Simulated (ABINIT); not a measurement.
# SrNbO3 (Pm-3m) in ABINIT: further runs

Aim: see how the results for SrNbO3 move with the level of theory and the settings. Levels: PBEsol, LDA. Tasks: band structure, equation of state.

Program: ABINIT 10.8.3 (patched build). These are calculated values, not measurements. Logs are shortened: lines on timing, memory, paths and dates and some standing lists are left out, and cuts for length are marked. The log counts tension as positive stress, the text compression.

## 1. The structure

It takes space group Pm-3m (No. 221, cubic). The conventional cell has a = 4.070 Å, b = 4.070 Å, c = 4.070 Å, α = 90.00°, β = 90.00°, γ = 90.00°. Nb (site symmetry m-3m) has 6 O at 2.03 Å as nearest neighbours. Sr (site symmetry m-3m) is surrounded by 12 O at 2.88 Å. O (site symmetry 4/mmm) is surrounded by 2 Nb at 2.03 Å.

The cell comes from a database or a generator and needn't be the stable form of this composition.

## 2. Band structure, PBEsol

run.abi

```
ndtset 2

pp_dirpath "./"
pseudos "Nb.upf, Sr.upf, O.upf"

acell 3*1.0
rprim
     7.6905990524     0.0000000000     0.0000000000
     0.0000000000     7.6905990524     0.0000000000
     0.0000000000     0.0000000000     7.6905990524
ntypat 3
znucl 41 38 8
natom 5
typat 1 2 3 3 3
xcart
     0.0000000000     0.0000000000     0.0000000000
     3.8452995262     3.8452995262     3.8452995262
     3.8452995262     0.0000000000     0.0000000000
     0.0000000000     0.0000000000     3.8452995262
     0.0000000000     3.8452995262     0.0000000000

ecut 42.0

ixc -116133

occopt 3
tsmear 0.00183747

nstep 100

iomode 3
prtwf 0
prteig 0
prtebands 0
prtden1 1
prtvha1 1
prtvclmb1 1
prtpot1 1
prtelf1 1

kptopt1 1
ngkpt1 7 7 7
nshiftk1 1
shiftk1 0.0 0.0 0.0
nband1 25
tolvrs1 1.0e-10

iscf2 -2
getden2 1
nband2 31
nbdbuf2 4
tolwfr2 1.0e-11
kptopt2 -5
ndivsm2 6
prteig2 1
prtvol2 -3
kptbounds2
     0.0000000000     0.0000000000     0.0000000000
     0.0000000000     0.5000000000     0.0000000000
     0.5000000000     0.5000000000     0.0000000000
     0.0000000000     0.0000000000     0.0000000000
     0.5000000000     0.5000000000     0.5000000000
     0.0000000000     0.5000000000     0.0000000000
```

Potentials or basis: PseudoDojo NC SR PBEsol v0.4.1 standard.

Command:

```
> abinit run.abi > log 2>&1
```

run.abo:

```text
.Version 10.8.3 of ABINIT
 DATASET    1 : space group Pm -3 m (#221); Bravais cP (primitive cubic)
================================================================================
 Values of the parameters that define the memory need for DATASET  1.
     intxc =       0    ionmov =       0      iscf =       7    lmnmax =       6
     lnmax =       6     mgfft =      48  mpssoang =       3    mqgrid =    3001
     natom =       5  nloc_mem =       1    nspden =       1   nspinor =       1
    nsppol =       1      nsym =      48    n1xccc =    2501    ntypat =       3
    occopt =       3   xclevel =       2
       mpw =        5936          nfft =      110592          nkpt =          20
================================================================================
================================================================================

 DATASET    2 : space group Pm -3 m (#221); Bravais cP (primitive cubic)
================================================================================
 Values of the parameters that define the memory need for DATASET  2.
     intxc =       0    ionmov =       0      iscf =      -2    lmnmax =       6
     lnmax =       6     mgfft =      48  mpssoang =       3    mqgrid =    3001
     natom =       5  nloc_mem =       1    nspden =       1   nspinor =       1
    nsppol =       1      nsym =      48    n1xccc =    2501    ntypat =       3
    occopt =       3   xclevel =       2
       mpw =        5944          nfft =      110592          nkpt =          39
================================================================================
================================================================================

--------------------------------------------------------------------------------
------------- Echo of variables that govern the present computation ------------
--------------------------------------------------------------------------------
 -outvars: echo values of preprocessed input variables --------
            acell      1.0000000000E+00  1.0000000000E+00  1.0000000000E+00 Bohr
              amu      9.29063800E+01  8.76200000E+01  1.59994000E+01
             ecut      4.20000000E+01 Hartree
           getden1          0
           getden2          1
             iscf1          7
             iscf2         -2
              ixc     -116133
           jdtset        1    2
           kptopt1          1
           kptopt2         -5
         kptrlatt        7    0    0      0    7    0      0    0    7
          kptrlen1     5.38341934E+01
          kptrlen2     3.00000000E+01
            natom           5
            nband1         25
            nband2         31
           nbdbuf1          0
           nbdbuf2          4
           ndtset           2
           ndivsm1          0
           ndivsm2          6
            ngfft          48      48      48
             nkpt1         20
             nkpt2         39
            nstep         100
             nsym          48
           ntypat           3
           occopt           3
        prtebands           0
           prteig1          0
           prteig2          1
           prtelf1          1
           prtelf2          0
           prtpot1          1
           prtpot2          0
         prtvclmb1          1
         prtvclmb2          0
           prtvha1          1
           prtvha2          0
           prtvol1          0
           prtvol2         -3
            prtwf           0
            rprim      7.6905990524E+00  0.0000000000E+00  0.0000000000E+00
                       0.0000000000E+00  7.6905990524E+00  0.0000000000E+00
                       0.0000000000E+00  0.0000000000E+00  7.6905990524E+00
           shiftk1     0.00000000E+00  0.00000000E+00  0.00000000E+00
           shiftk2     5.00000000E-01  5.00000000E-01  5.00000000E-01
          spgroup         221
           tolvrs1     1.00000000E-10
           tolvrs2     0.00000000E+00
           tolwfr1     0.00000000E+00
           tolwfr2     1.00000000E-11
           tsmear      1.83747000E-03 Hartree
            typat      1  2  3  3  3
           xangst      0.0000000000E+00  0.0000000000E+00  0.0000000000E+00
                       2.0348448770E+00  2.0348448770E+00  2.0348448770E+00
                       2.0348448770E+00  0.0000000000E+00  0.0000000000E+00
                       0.0000000000E+00  0.0000000000E+00  2.0348448770E+00
                       0.0000000000E+00  2.0348448770E+00  0.0000000000E+00
[... 251 lines left out ...]
  7.70E-12  8.25E-12  6.80E-12  3.93E-12  4.48E-12  1.97E-12  3.48E-12  4.47E-12
  3.08E-12  6.46E-12  4.83E-12  3.07E-12  4.95E-12  5.09E-12  4.35E-12  1.79E-12
  5.41E-12  7.07E-12  8.81E-12  7.06E-11  1.90E-12  2.38E-12  5.58E-12
 -1.7025E+00 -9.5837E-01 -8.2830E-01 -8.2830E-01 -8.2830E-01 -3.6883E-01
 -3.4885E-01 -3.4885E-01 -2.9623E-01 -2.9623E-01 -2.9623E-01  1.6908E-01
  1.6908E-01  1.6908E-01  2.0880E-01  2.0880E-01  2.0880E-01  2.3185E-01
  2.3185E-01  2.3185E-01  3.3419E-01  3.3419E-01  3.3419E-01  4.3271E-01
  4.4124E-01  4.4124E-01  4.8093E-01  4.8093E-01  5.5757E-01  5.5757E-01
  5.5757E-01
 Non-SCF case, kpt    2 (  0.00000  0.08333  0.00000), residuals and eigenvalues=
  3.33E-12  4.93E-12  3.98E-12  3.68E-12  5.83E-12  4.65E-12  4.31E-12  6.12E-12
  4.60E-12  3.62E-12  2.38E-12  7.26E-12  3.06E-12  3.41E-12  9.80E-12  4.13E-12
[... 401 lines left out ...]
  2.1696E-01  2.1939E-01  3.5132E-01  4.2773E-01  4.2799E-01  4.8921E-01
  5.0237E-01  5.0503E-01  5.3129E-01  5.4212E-01  5.6612E-01  5.7405E-01
  6.2294E-01
 Non-SCF case, kpt   39 (  0.00000  0.50000  0.00000), residuals and eigenvalues=
  5.98E-12  2.27E-12  6.19E-12  7.35E-12  9.01E-12  7.21E-12  6.27E-12  2.96E-12
  2.31E-12  3.11E-12  8.28E-12  4.07E-12  9.90E-12  4.47E-12  8.47E-12  5.09E-12
  3.53E-12  6.01E-12  5.66E-12  4.62E-12  4.71E-12  4.21E-12  3.21E-12  3.29E-12
  7.07E-12  7.46E-12  4.27E-12  9.61E-11  1.25E-12  1.54E-09  4.65E-04
 -1.7024E+00 -9.5802E-01 -8.3321E-01 -8.2812E-01 -8.2812E-01 -3.7763E-01
 -3.4784E-01 -3.1929E-01 -2.9536E-01 -2.9536E-01 -2.8000E-01  8.7522E-02
  1.6310E-01  1.6310E-01  1.6432E-01  1.6829E-01  1.6829E-01  1.8446E-01
  2.2390E-01  2.2390E-01  3.4428E-01  4.2744E-01  4.2744E-01  4.8098E-01
  4.9821E-01  5.0214E-01  5.2756E-01  5.4273E-01  5.6898E-01  5.6898E-01
  6.2113E-01

--- !ResultsGS
iteration_state: {dtset: 2, }
comment   : Summary of ground state results
lattice_vectors:
- [  7.6905991,   0.0000000,   0.0000000, ]
- [  0.0000000,   7.6905991,   0.0000000, ]
- [  0.0000000,   0.0000000,   7.6905991, ]
lattice_lengths: [   7.69060,    7.69060,    7.69060, ]
lattice_angles: [ 90.000,  90.000,  90.000, ] # degrees, (23, 13, 12)
lattice_volume:   4.5486289E+02
convergence: {deltae:  0.000E+00, res2:  0.000E+00, residm:  9.989E-12, diffor:  0.000E+00, }
etotal    :  -1.46199426E+02
entropy   :   0.00000000E+00
fermie    :   3.74032736E-01
cartesian_stress_tensor: null
pressure_GPa: null
xred      :
- [  0.0000E+00,   0.0000E+00,   0.0000E+00, Nb]
- [  5.0000E-01,   5.0000E-01,   5.0000E-01, Sr]
- [  5.0000E-01,   0.0000E+00,   0.0000E+00,  O]
- [  0.0000E+00,   0.0000E+00,   5.0000E-01,  O]
- [  0.0000E+00,   5.0000E-01,   0.0000E+00,  O]
cartesian_forces: null
force_length_stats: {min: null, max: null, mean: null, }
...

 Integrated electronic density in atomic spheres:
 ------------------------------------------------
 Atom  Sphere_radius  Integrated_density
    1        2.00000          9.35780036
    2        2.00000          6.73518389
    3        2.00000          6.25505147
    4        2.00000          6.25505147
    5        2.00000          6.25505147
================================================================================

 ----iterations are completed or convergence reached----

 Mean square residual over all n,k,spin=   52.989E-13; max=  99.893E-13
 reduced coordinates (array xred) for    5 atoms
       0.000000000000      0.000000000000      0.000000000000
       0.500000000000      0.500000000000      0.500000000000
       0.500000000000      0.000000000000      0.000000000000
       0.000000000000      0.000000000000      0.500000000000
       0.000000000000      0.500000000000      0.000000000000

 cartesian coordinates (angstrom) at end:
    1      0.00000000000000     0.00000000000000     0.00000000000000
    2      2.03484487698068     2.03484487698068     2.03484487698068
    3      2.03484487698068     0.00000000000000     0.00000000000000
    4      0.00000000000000     0.00000000000000     2.03484487698068
    5      0.00000000000000     2.03484487698068     0.00000000000000
 length scales=  1.000000000000  1.000000000000  1.000000000000 bohr
              =  0.529177210544  0.529177210544  0.529177210544 angstroms
 Eigenvalues (hartree) for nkpt=  39  k points:
 kpt#   1, nband= 31, wtk=  1.00000, kpt=  0.0000  0.0000  0.0000 (reduced coord)
  -1.70253   -0.95837   -0.82830   -0.82830   -0.82830   -0.36883   -0.34885   -0.34885
  -0.29623   -0.29623   -0.29623    0.16908    0.16908    0.16908    0.20880    0.20880
   0.20880    0.23185    0.23185    0.23185    0.33419    0.33419    0.33419    0.43271
   0.44124    0.44124    0.48093    0.48093    0.55757    0.55757    0.55757
 kpt#   2, nband= 31, wtk=  1.00000, kpt=  0.0000  0.0833  0.0000 (reduced coord)
  -1.70252   -0.95834   -0.82863   -0.82828   -0.82828   -0.36877   -0.34878   -0.34799
  -0.29617   -0.29617   -0.29491    0.16508    0.16859    0.16859    0.20544    0.20544
   0.20692    0.22299    0.23057    0.23057    0.33480    0.34123    0.34123    0.43834
   0.44497    0.44521    0.48099    0.49080    0.55549    0.55899    0.55899
 kpt#   3, nband= 31, wtk=  1.00000, kpt=  0.0000  0.1667  0.0000 (reduced coord)
  -1.70251   -0.95828   -0.82955   -0.82825   -0.82825   -0.36960   -0.34860   -0.34427
  -0.29601   -0.29601   -0.29153    0.15277    0.16726    0.16726    0.19679    0.19679
   0.20199    0.20362    0.22830    0.22830    0.33653    0.35907    0.35907    0.45159
   0.45598    0.45721    0.48118    0.51526    0.54989    0.56255    0.56255
 kpt#   4, nband= 31, wtk=  1.00000, kpt=  0.0000  0.2500  0.0000 (reduced coord)
  -1.70249   -0.95819   -0.83078   -0.82821   -0.82821   -0.37196   -0.34834   -0.33715
[... 164 lines left out ...]
  -1.70243   -0.95788   -0.83321   -0.82887   -0.82885   -0.37094   -0.34388   -0.32462
  -0.29648   -0.28951   -0.28188    0.08734    0.12959    0.14427    0.15570    0.16500
   0.19674    0.19947    0.20652    0.21099    0.36876    0.42929    0.43019    0.51087
   0.51129    0.51306    0.54000    0.54308    0.55843    0.58816    0.62976
 kpt#  38, nband= 31, wtk=  1.00000, kpt=  0.0625  0.5000  0.0625 (reduced coord)
  -1.70244   -0.95798   -0.83321   -0.82831   -0.82831   -0.37592   -0.34682   -0.32108
  -0.29565   -0.29338   -0.28048    0.08747    0.14579    0.15573    0.16480    0.16814
   0.18117    0.19272    0.21696    0.21939    0.35132    0.42773    0.42799    0.48921
   0.50237    0.50503    0.53129    0.54212    0.56612    0.57405    0.62294
 kpt#  39, nband= 31, wtk=  1.00000, kpt=  0.0000  0.5000  0.0000 (reduced coord)
  -1.70245   -0.95802   -0.83321   -0.82812   -0.82812   -0.37763   -0.34784   -0.31929
  -0.29536   -0.29536   -0.28000    0.08752    0.16310    0.16310    0.16432    0.16829
   0.16829    0.18446    0.22390    0.22390    0.34428    0.42744    0.42744    0.48098
   0.49821    0.50214    0.52756    0.54273    0.56898    0.56898    0.62113

== END DATASET(S) ==============================================================
================================================================================

 -outvars: echo values of variables after computation  --------
            acell      1.0000000000E+00  1.0000000000E+00  1.0000000000E+00 Bohr
           etotal1    -1.4619942562E+02
            fcart1    -0.0000000000E+00 -0.0000000000E+00 -0.0000000000E+00
                      -0.0000000000E+00 -0.0000000000E+00 -0.0000000000E+00
                      -0.0000000000E+00 -0.0000000000E+00 -0.0000000000E+00
                      -0.0000000000E+00 -0.0000000000E+00 -0.0000000000E+00
                      -0.0000000000E+00 -0.0000000000E+00 -0.0000000000E+00
            rprim      7.6905990524E+00  0.0000000000E+00  0.0000000000E+00
                       0.0000000000E+00  7.6905990524E+00  0.0000000000E+00
                       0.0000000000E+00  0.0000000000E+00  7.6905990524E+00
           strten1     2.3878726800E-04  2.3878726800E-04  2.3878726800E-04
                       0.0000000000E+00  0.0000000000E+00  0.0000000000E+00
           xangst      0.0000000000E+00  0.0000000000E+00  0.0000000000E+00
                       2.0348448770E+00  2.0348448770E+00  2.0348448770E+00
                       2.0348448770E+00  0.0000000000E+00  0.0000000000E+00
                       0.0000000000E+00  0.0000000000E+00  2.0348448770E+00
                       0.0000000000E+00  2.0348448770E+00  0.0000000000E+00
             xred      0.0000000000E+00  0.0000000000E+00  0.0000000000E+00
                       5.0000000000E-01  5.0000000000E-01  5.0000000000E-01
                       5.0000000000E-01  0.0000000000E+00  0.0000000000E+00
                       0.0000000000E+00  0.0000000000E+00  5.0000000000E-01
                       0.0000000000E+00  5.0000000000E-01  0.0000000000E+00
 Calculation completed.
```

Wall time 6.5 min (1 thread of Intel Xeon Platinum 8259CL at 2.50GHz (Skylake/Cascade Lake), shared host); peak memory 0.18 GiB.

What came out:

```
Free energy                                           : -3978.2890 eV
Pressure                                              : -7.0 GPa
Band gap on the k mesh                                : none (metal or under the smearing width)
Valence electrons inside the program's atomic spheres : Nb 9.36; Sr 6.74; O 6.26
```

Levels at the corners of the path, in eV from the Fermi level:
```
point  band 17  band 18  band 19  band 20  band 21  band 22  band 23  band 24
    Γ    -4.50    -3.87    -3.87    -3.87    -1.08    -1.08    -1.08     1.60
    X    -5.60    -5.16    -4.09    -4.09    -0.81     1.45     1.45     2.91
    M    -4.90    -4.90    -4.61    -3.51     1.49     1.49     2.35     3.35
    Γ    -4.50    -3.87    -3.87    -3.87    -1.08    -1.08    -1.08     1.60
    R    -7.13    -3.44    -3.44    -3.44     2.67     2.67     2.67     3.05
    X    -5.60    -5.16    -4.09    -4.09    -0.81     1.45     1.45     2.91
```

Caveat: an odd number of electrons without spin polarisation forces a metal; a magnetic or distorted state may lie lower.

## 3. Equation of state, LDA

run.abi

```
ndtset 7
getwfk -1
scalecart1 3*0.9795861087
scalecart2 3*0.9864848297
scalecart3 3*0.9932883884
scalecart4 3*1.0000000000
scalecart5 3*1.0066227096
scalecart6 3*1.0131594038
scalecart7 3*1.0196128224

pp_dirpath "./"
pseudos "Nb.LDA_PW-JTH.xml, Sr.LDA_PW-JTH.xml, O.LDA_PW-JTH.xml"

acell 3*1.0
rprim
     7.6905990524     0.0000000000     0.0000000000
     0.0000000000     7.6905990524     0.0000000000
     0.0000000000     0.0000000000     7.6905990524
ntypat 3
znucl 41 38 8
natom 5
typat 1 2 3 3 3
xred
     0.0000000000     0.0000000000     0.0000000000
     0.5000000000     0.5000000000     0.5000000000
     0.5000000000     0.0000000000     0.0000000000
     0.0000000000     0.0000000000     0.5000000000
     0.0000000000     0.5000000000     0.0000000000

ecut 23.0
pawecutdg 45.0

kptopt 1
ngkpt 7 7 7
nshiftk 1
shiftk 0.0 0.0 0.0

ixc 7

nband 25
occopt 3
tsmear 0.00183747

nstep 100
tolvrs 1.0e-9

iomode 3
prtwf 1
prtden 0
prteig 0
prtebands 0
```

Potentials or basis: JTH PAW LDA v2.0.

Command:

```
> abinit run.abi > log 2>&1
```

It took 5.6 min on 1 thread of Intel Xeon Platinum 8259CL at 2.50GHz (Skylake/Cascade Lake), shared host; peak memory 0.16 GiB.

Results (log left out):

```
Equilibrium volume : 12.63 Å³/atom (rough: see the caveat)
Bulk modulus       : 204 GPa (rough)
```

Energy against volume, from the lowest point:
| volume (Å³/atom) | energy (meV/atom) |
| --- | --- |
| 12.672 | 0.00 |
| 12.942 | 4.70 |
| 13.211 | 15.82 |
| 13.481 | 32.63 |
| 13.750 | 54.48 |
| 14.020 | 80.83 |
| 14.290 | 111.17 |

Caveat: pressures at fixed basis lie under the slope of the energies; the minimum lies near or beyond the end of the volumes run.
